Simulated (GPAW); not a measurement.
The system is TiRh3.

```
Rh Ti
1.0
     3.82200    0.00000    0.00000
     0.00000    3.82200    0.00000
     0.00000    0.00000    3.82200
Rh Ti
3 1
Direct
  0.50000 0.50000 0.00000
  0.50000 0.00000 0.50000
  0.00000 0.50000 0.50000
  0.00000 0.00000 0.00000
```

| Property | Result |
| --- | --- |
| Program | GPAW 26.7.0 |
| Task | relaxation of cell and atoms |
| Functional | PBEsol |
| Dispersion | D3(BJ)+ATM |
| Potentials or basis | PAW data sets generated in the run's folder for this functional |
| Cutoff | 600 eV |
| Basis | pw |
| k mesh | 7 × 7 × 7 |
| Occupations | fermi-dirac, width 0.05 eV |
| Spin | no spin polarisation |

At the start: pressure -8.0 GPa; volume 13.96 Å³/atom.

Task: Where does the relaxation end?

Result: Over 4 steps the energy falls by 10.5 meV/atom and the volume is 13.53 Å³/atom (-3.1 %); space group Pm-3m (No. 221, to 0.05 Å).

Step by step:
```tsv
step	energy change (eV)	largest force (eV/Å)	pressure (GPa)	volume (Å³)
1	0.0000	0.0000	-7.99	55.83
2	-0.0178	0.0000	-6.21	55.42
3	-0.0419	0.0000	0.31	54.04
4	-0.0420	0.0000	-0.01	54.10
```

Final structure:
```cif
data_structure
_symmetry_space_group_name_H-M 'P 1'
_symmetry_Int_Tables_number 1
_cell_length_a 3.7822
_cell_length_b 3.7822
_cell_length_c 3.7822
_cell_angle_alpha 90.000
_cell_angle_beta 90.000
_cell_angle_gamma 90.000
_cell_volume 54.10
loop_
_atom_site_label
_atom_site_type_symbol
_atom_site_fract_x
_atom_site_fract_y
_atom_site_fract_z
_atom_site_occupancy
Rh1 Rh 0.50000 0.50000 0.00000 1
Rh2 Rh 0.50000 0.00000 0.50000 1
Rh3 Rh 0.00000 0.50000 0.50000 1
Ti1 Ti 0.00000 0.00000 0.00000 1
```

Caveat: the real-space grid changes only in steps as the cell moves; pairwise dispersion overbinds metals, which lowers pressure and volume.

Time and hardware: the GPAW run behind this (4 atoms in its input) needed 2 min on one thread of Intel Xeon Platinum 8488C (Sapphire Rapids). The host was shared with other jobs.
